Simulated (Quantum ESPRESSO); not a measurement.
Crystal: ZnO.

```
Zn O
1.0
     0.00000    2.16944    2.16944
     2.16944    0.00000    2.16944
     2.16944    2.16944    0.00000
Zn O
1 1
Direct
  0.00000 0.00000 0.00000
  0.50000 0.50000 0.50000
```

Measurements of this composition are mostly on another form, of space group No. 186.

```yaml
Program: Quantum ESPRESSO 7.5
Task: single point
Functional: PBE
Potentials_or_basis: SSSP 1.3 efficiency PBE
Cutoff: 748 eV
Density_cutoff: 5987 eV
k_mesh: 11 × 11 × 11
Occupations: fermi-dirac, width 0.05 eV
Spin: no spin polarisation
```

On this cell: pressure -0.8 GPa; largest force zero by symmetry; band gap on the k mesh 0.74 eV, indirect (least direct gap 1.94 eV).

The same run follows on a disturbed copy (atoms moved at random, drawn with an rms of 0.05 Å):

```
CELL_PARAMETERS angstrom
0.00000 2.16944 2.16944
2.16944 0.00000 2.16944
2.16944 2.16944 0.00000
ATOMIC_POSITIONS crystal
Zn 0.98088 0.01548 0.99731
O 0.51826 0.48820 0.47675
```

Task: What changes?

Result: The energy moves by +6.4 meV/atom; pressure 0.1 GPa; largest force 0.245 eV/Å; band gap on the k mesh 0.75 eV, indirect (least direct gap 1.87 eV).

Forces in eV/Å, atoms in the order of the input:
```
Zn  -0.233  0.065  0.038
O    0.233 -0.065 -0.038
```

Stress tensor (GPa, compression positive):
```
 1.77  0.13  0.08
 0.13 -0.64 -0.02
 0.08 -0.02 -0.85
```

Caveats: an odd mesh through Γ misses points on the zone boundary, where band edges often lie.

Of two timed runs behind this (PBE single point; inputs of 2 atoms), the shorter took 19 s of wall time and the longer 2.3 min, on one thread of Intel Xeon Platinum 8488C (Sapphire Rapids). Launch command of the longer: `OMP_NUM_THREADS=1 pw.x -in pw.in > pw.out`. The hosts were shared with other jobs.
